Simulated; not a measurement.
The geometry is COD entry 2310164, unchecked; take it as a test cell. The listed cell was then made from it by scaling, straining or moving an atom.

NbIr: DFT, LDA, all-electron LAPW, scalar-relativistic. What sets it apart from a plain run of this crystal: volume scaled by 0.98.

Command: `dft run input.yaml --threads 1 --pin off --max-ram 3072MiB --backend cpu --events-out ev --progress --plain --runs-dir out` The run took 52 s on 1 thread of AMD EPYC 9R45 96-Core Processor (Zen 5), on a shared host, peak memory 1.1 GiB.

```yaml
crystal:
  lattice:
    - [2.8288853301, 0.0, 0.0]
    - [0.0, 2.8288853301, 0.0]
    - [0.0, 0.0, 3.8370730443]
  atoms:
    - { symbol: Nb, position: [0.5, 0.5, 0.5] }
    - { symbol: Ir, position: [0.0, 0.0, 0.0] }
kpoints:
  mp_grid: { grid: [14, 14, 11] }
  band_path:
    path:
      - [0.0, 0.0, 0.0]
      - [0.0, 0.5, 0.0]
      - [0.5, 0.5, 0.0]
      - [0.0, 0.0, 0.0]
      - [0.0, 0.0, 0.5]
      - [0.0, 0.5, 0.5]
      - [0.5, 0.5, 0.5]
      - [0.0, 0.0, 0.5]
      - [0.0, 0.5, 0.0]
    npoints: 5
scf:
  occupations: { method: fermi_dirac, width: 0.08 }
hamiltonian:
  xc: lda
  pseudopotentials: { kind: all_electron, lapw: { basis_error: 0.00025 } }
output:
  forces: true
  stress: true
  eigenvalues: true
```

Output (standing set-up lines are left out):

```
LAPW: plane waves up to 8.810 Å⁻¹, error target 2.5e-4 eV per atom; small_component_spin mean_spin; Nb in spheres of 1.357 Å, 31 of its electrons in bands, Dirac shells []; Ir in spheres of 1.414 Å, 41 of its electrons in bands, Dirac shells []
Crystal: 2 atoms, lattice volume = 30.707 Å³
Basis set: ecut = 295.72711300182164 eV, 359 PW (Γ), exchange–correlation at level 2
Space group: P4/mmm (ITA 123), of the structure as read, at distance tolerance 3.1e-5 Å
iter 1 solved again at ethr=4.23e-3 eV; its pass at ethr=1.00e-1 eV (dr2=3.04e0 eV) is discarded
SCF iter   1: F=—  HF=-588592.793918 eV  |F-HF|=—  |Δ(HF+E_count)|=         —  Δρ=7.21e-2  dr2=3.04e0  ethr=4.23e-3  ⟨swp⟩=2.0  Hψ=57244  notcnv=0
preconditioner: auto → Kerker (q_TF=auto, 3.145 Å⁻¹)  [metal: Δε(μ)=0.005 eV  Ē_g=18.399 eV  σ=0.080 eV  W_gap=0.02  n_scr=18 (ndim 8)  ℏωp=30.0 eV  f_vac=0.000  D(μ)=1.35/eV (n_scr^D=14)]
iter 2 solved again at ethr=2.10e-4 eV; its pass at ethr=4.23e-3 eV (dr2=1.51e-1 eV) is discarded
SCF iter   2: F=—  HF=-588591.712545 eV  |F-HF|=—  |Δ(HF+E_count)|=    1.08e0  Δρ=2.20e-2  dr2=1.51e-1  ethr=2.10e-4  ⟨swp⟩=2.0  Hψ=45948  notcnv=0
SCF iter   3: F=—  HF=-588591.624939 eV  |F-HF|=—  |Δ(HF+E_count)|=   8.76e-2  Δρ=3.03e-2  dr2=5.82e-1  ethr=2.10e-4  ⟨swp⟩=2.0  Hψ=29406  notcnv=0
SCF iter   4: F=—  HF=-588591.528906 eV  |F-HF|=—  |Δ(HF+E_count)|=   9.60e-2  Δρ=1.71e-2  dr2=1.77e-1  ethr=2.10e-4  ⟨swp⟩=2.0  Hψ=24987  notcnv=0
SCF iter   5: F=—  HF=-588591.503306 eV  |F-HF|=—  |Δ(HF+E_count)|=         —  Δρ=5.18e-3  dr2=1.58e-2  ethr=2.10e-4  ⟨swp⟩=2.0  Hψ=25100  notcnv=0
the basis was enlarged: its passes take 1.2 MiB over the memory plan, 1 of 1 planned eigensolver slots
SCF iter   6: F=—  HF=-588591.500880 eV  |F-HF|=—  |Δ(HF+E_count)|=   2.43e-3  Δρ=1.74e-3  dr2=1.58e-3  ethr=2.19e-5  ⟨swp⟩=2.0  Hψ=27945  notcnv=0
SCF iter   7: F=—  HF=-588591.500821 eV  |F-HF|=—  |Δ(HF+E_count)|=   5.80e-5  Δρ=9.90e-4  dr2=6.59e-4  ethr=2.19e-6  ⟨swp⟩=2.0  Hψ=27945  notcnv=0
SCF iter   8: F=—  HF=-588591.500717 eV  |F-HF|=—  |Δ(HF+E_count)|=   1.05e-4  Δρ=3.53e-4  dr2=6.28e-5  ethr=9.15e-7  ⟨swp⟩=2.0  Hψ=27945  notcnv=0
SCF iter   9: F=—  HF=-588591.500710 eV  |F-HF|=—  |Δ(HF+E_count)|=   7.11e-6  Δρ=7.95e-5  dr2=4.38e-6  ethr=8.72e-8  ⟨swp⟩=2.0  Hψ=27945  notcnv=0
SCF iter  10: F=—  HF=-588591.500709 eV  |F-HF|=—  |Δ(HF+E_count)|=   8.68e-7  Δρ=3.79e-5  dr2=6.55e-7  ethr=6.08e-9  ⟨swp⟩=2.0  Hψ=27945  notcnv=0
SCF iter  11: F=-588591.500709 eV  HF=-588591.500709 eV  |F-HF|=5.59e-8  |Δ(HF+E_count)|=   1.92e-7  Δρ=1.06e-5  dr2=5.78e-8  ethr=9.09e-10  ⟨swp⟩=2.0  Hψ=27945  notcnv=0
SCF 1 converged in 11 iterations: F = -588591.500709 eV  dr2 = 5.78e-8
NSCF: frozen V_eff on 41 k-points
SCF converged after 11 iterations
Free energy (F): -588591.500709 eV
Harris-Foulkes:  -588591.500709 eV  (|F-HF|=5.59e-8)
Internal energy: -588591.467755 eV  (E = F + TS)
E sigma→0 (E₀):  -588591.484232 eV
Entropy (-TS):   -0.032954 eV (-16.477 meV/atom)
Fermi energy:    26.179637 eV
--- Per-component energies (eV) ---
  E_band       = -7413.452341
  E_kinetic    = 655765.979202
  E_xc         = -12331.484855
  E_electrostatic = -1232025.962102  (all electrons and nuclei)
  E_smearing   = -0.032954  (= −TS)
  E_closure    = 0.000000  (closes the sum)
  E_atoms      = -588568.439000  (free atoms, spherical and without spin; not in F)
  Σ components = -588591.500709   (vs F -588591.500709, Δ=0.00e0)
  Basis errors (estimates in eV, not in F): energy 4.8e-5 per atom: plane waves 3.8e-5 (1.9e-5 summed), levels above the bands 2.8e-69, relativity 6.7e-9, radial functions 1.1e-5, core shells 1.1e-7; eigenvalues (radial functions only) 2.9e-7; not estimated: angular momenta, meshes, grids; target (lapw.basis_error) 2.5e-4; muffin-tin radii Nb 1.357 Å, Ir 1.414 Å
--- Forces (eV/Å), atoms counted from 1 ---
  atom   1  Nb     0.00000000    -0.00000000     0.00000000
  atom   2  Ir    -0.00000000     0.00000000     0.00000000
  max |Σ_I F_I| component: 6.16e-31 eV/Å
--- Stress (GPa, compression-positive) ---
       -1.333784       0.000000       0.000000
        0.000000      -1.333784       0.000000
        0.000000       0.000000      -0.592595
  P = ⅓ Tr σ = -1.0867 GPa (-10.867 kbar)
--- Band table (eV; the first three rows and the last of 216) ---
  k-point 0: bands = ["-407.6063", "-316.2335", "-316.2193", "-316.2193", "-258.1950", "-258.1817", "-258.1642", "-258.1642", "-258.1167", "-166.4893", "-166.4824", "-166.4779", "-166.4779", "-166.4591", "-65.9052", "-30.3282", "-30.3238", "-30.3238", "-30.3165", "-30.2796", "-30.2796", "-30.2691", "-28.4876", "-22.7598", "-22.5800", "-22.5800", "-4.6470", "-4.0735", "-4.0735", "17.5537", "20.1063", "20.5052", "23.8488", "23.8488", "25.1668", "25.9145", "27.7080", "30.1235", "30.7332", "30.8142", "30.8142", "37.8162", "37.8162", "39.2429"]
  k-point 1: bands = ["-407.6063", "-316.2335", "-316.2193", "-316.2193", "-258.1950", "-258.1817", "-258.1642", "-258.1642", "-258.1167", "-166.4893", "-166.4824", "-166.4779", "-166.4779", "-166.4591", "-65.9052", "-30.3282", "-30.3238", "-30.3238", "-30.3165", "-30.2796", "-30.2796", "-30.2691", "-28.4884", "-22.7582", "-22.5799", "-22.5799", "-4.6566", "-4.0743", "-4.0743", "17.6777", "20.1861", "20.5533", "23.9045", "23.9045", "25.0537", "25.9324", "27.5368", "29.7689", "30.5469", "30.5469", "30.6941", "38.2184", "38.2184", "39.4817"]
  k-point 2: bands = ["-407.6063", "-316.2335", "-316.2193", "-316.2193", "-258.1950", "-258.1817", "-258.1642", "-258.1642", "-258.1167", "-166.4893", "-166.4824", "-166.4779", "-166.4779", "-166.4591", "-65.9052", "-30.3282", "-30.3238", "-30.3238", "-30.3165", "-30.2796", "-30.2796", "-30.2691", "-28.4906", "-22.7540", "-22.5797", "-22.5797", "-4.6821", "-4.0763", "-4.0763", "18.0346", "20.4153", "20.6925", "24.0655", "24.0655", "24.7467", "25.9816", "27.0023", "28.9616", "29.9008", "29.9008", "30.5888", "39.2666", "39.2666", "40.1640"]
  k-point 215: bands = ["-407.6063", "-316.2335", "-316.2193", "-316.2193", "-258.1950", "-258.1817", "-258.1642", "-258.1642", "-258.1167", "-166.4893", "-166.4824", "-166.4779", "-166.4779", "-166.4590", "-65.8804", "-30.3269", "-30.3268", "-30.3268", "-30.3143", "-30.2790", "-30.2790", "-30.2702", "-28.2416", "-22.8271", "-22.8271", "-22.7063", "-4.9909", "-4.9909", "-4.4934", "21.3974", "22.3122", "22.5465", "22.5465", "24.1280", "24.1280", "24.9597", "27.6448", "28.7418", "32.3500", "33.0108", "36.4234", "36.4234", "37.4929", "37.4929"]
```
